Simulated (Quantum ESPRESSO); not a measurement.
# PbO (Litharge) under changes of volume

One of the cells (19.940 Å³/atom); the others are scaled copies at fixed shape and fractional positions:

```xyz
4
Lattice="3.9900 0.0000 0.0000 0.0000 3.9900 0.0000 0.0000 0.0000 5.0100" Properties=species:S:1:pos:R:3 pbc="T T T"
Pb    1.9950    0.0000    3.8076
Pb    0.0000    1.9950    1.2024
O     1.9950    1.9950    0.0000
O     0.0000    0.0000    0.0000
```

* Program: Quantum ESPRESSO 7.5
* Functional: LDA
* Potentials or basis: PseudoDojo 0.4.1 SR LDA standard
* Cutoff: 1143 eV
* Density cutoff: 4572 eV
* k mesh: 7 × 7 × 6
* Occupations: fermi-dirac, width 0.05 eV
* Spin: no spin polarisation

```tsv
volume (Å³/atom)	energy over the lowest point (meV/atom)	pressure (GPa)	gap on the mesh (eV)	largest force (eV/Å)
18.744	?	?	?	?
19.142	0.00	0.2	1.32	0.006
19.541	1.79	-1.6	1.35	0.288
19.940	7.89	-3.3	1.38	0.549
20.339	17.83	-4.7	1.41	0.791
20.738	31.19	-6.0	1.43	1.014
21.136	47.59	-7.2	1.45	1.221
```

Problem. What does the run at 18.744 Å³/atom give?

Solution. Energy over the lowest point 3.04 meV/atom; pressure 2.2 GPa; gap on the mesh 1.28 eV; largest force 0.299 eV/Å.

Worked out: A Birch-Murnaghan fit of order 3 (a polynomial in V^(-2/3)) to the other rows has its minimum at 19.19 Å³/atom with B0 = V·E''(V) = 92 GPa and B' = 4.4 at fixed shape and positions, which overstates the stiffness. It gives 3.00 meV/atom at 18.744 Å³/atom, against the run's 3.04, and -dE/dV = 2.2 GPa, against 2.2. A straight line through the other rows of the gap, of slope 1.33 eV per unit of ln V, extrapolates to 1.30 eV, against the run's 1.28.

Energies are extrapolated to zero smearing.

Caveats: spin-orbit coupling is left out, which as a rule narrows the gap of such compounds by several tenths of an eV; an odd mesh through Γ misses points on the zone boundary, where band edges often lie; forces of over 1 eV/Å show positions far from the minimum, so gaps and moduli don't describe the material at rest (some runs).

Cost: 7 timed runs behind this (LDA single point; inputs of 4 atoms) took 2 to 2.3 min of wall time each (median 2.1 min), on one thread of Arm Neoverse V1. Launch command: `OMP_NUM_THREADS=1 pw.x -in pw.in > pw.out`. The hosts were shared with other jobs.
